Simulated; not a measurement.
Wanted: the native input for a run.

```
Task                                : band structure
Functional                          : LDA
Potentials or basis                 : built-in PAW
Cutoff                              : 420 eV (not typed: the program's choice for these potentials)
k mesh                              : 10 × 10 × 8
Occupations                         : fermi-dirac, width 0.05 eV
Spin                                : no spin polarisation
Hubbard terms                       : Nb d U = 7 eV
Path                                : [["G", "M", "K", "G", "A", "L", "H", "A"], ["L", "M"], ["K", "H"]]
Points for each segment of the path : 14
Hubbard projectors                  : ortho-atomic (the default)
Double counting                     : fll (the default)
```

The system is NbB2.

```
Nb B
1.0
     3.08600    0.00000    0.00000
    -1.54300    2.67255    0.00000
     0.00000    0.00000    3.30600
Nb B
1 2
Direct
  0.00000 0.00000 0.00000
  0.66667 0.33333 0.50000
  0.33333 0.66667 0.50000
```

These files were run (other wordings do the same):

input.yaml

```yaml
crystal:
  lattice:
    - [3.086, 0.0, 0.0]
    - [-1.543, 2.6725543961, 0.0]
    - [0.0, 0.0, 3.306]
  atoms:
    - { symbol: Nb, position: [0.0, 0.0, 0.0] }
    - { symbol: B, position: [0.6666666667, 0.3333333333, 0.5] }
    - { symbol: B, position: [0.3333333333, 0.6666666667, 0.5] }
hamiltonian:
  xc: lda
  pseudopotentials: { kind: paw }
  hubbard: { sites: [{ species: Nb, l: d, u_eff: 7.0 }] }
kpoints:
  mp_grid: { grid: [10, 10, 8] }
  band_path:
    path:
      - [[0.0, 0.0, 0.0], [0.5, 0.0, 0.0], [0.3333333333, 0.3333333333, 0.0], [0.0, 0.0, 0.0], [0.0, 0.0, 0.5], [0.5, 0.0, 0.5], [0.3333333333, 0.3333333333, 0.5], [0.0, 0.0, 0.5]]
      - [[0.5, 0.0, 0.5], [0.5, 0.0, 0.0]]
      - [[0.3333333333, 0.3333333333, 0.0], [0.3333333333, 0.3333333333, 0.5]]
    npoints: 14
scf:
  occupations: { method: fermi_dirac, width: 0.05 }
  n_extra_bands: 7
output:
  forces: true
  stress: true
  eigenvalues: true
  fatbands: true
```

Potentials or basis: built-in PAW.

Command:

```console
$ dft run input.yaml --threads 2 --pin off --max-ram 5120MiB --backend cpu --events-out ev --progress --plain --runs-dir out
```

It gave:

```json
{
 "Pressure": "-2.7 GPa",
 "Band gap on the k mesh": "none (metal or under the smearing width)"
}
```

Caveat: U without spin polarisation on a metal has little footing; the PAW data sets come from PBE, with cores solved anew for the run's functional, which leaves a small shift of forces and pressure; the U is typed as a test and isn't derived for this compound.

Run time: 5.5 s on 2 threads of Arm Neoverse N1, on a shared host, peak memory 0.31 GiB.
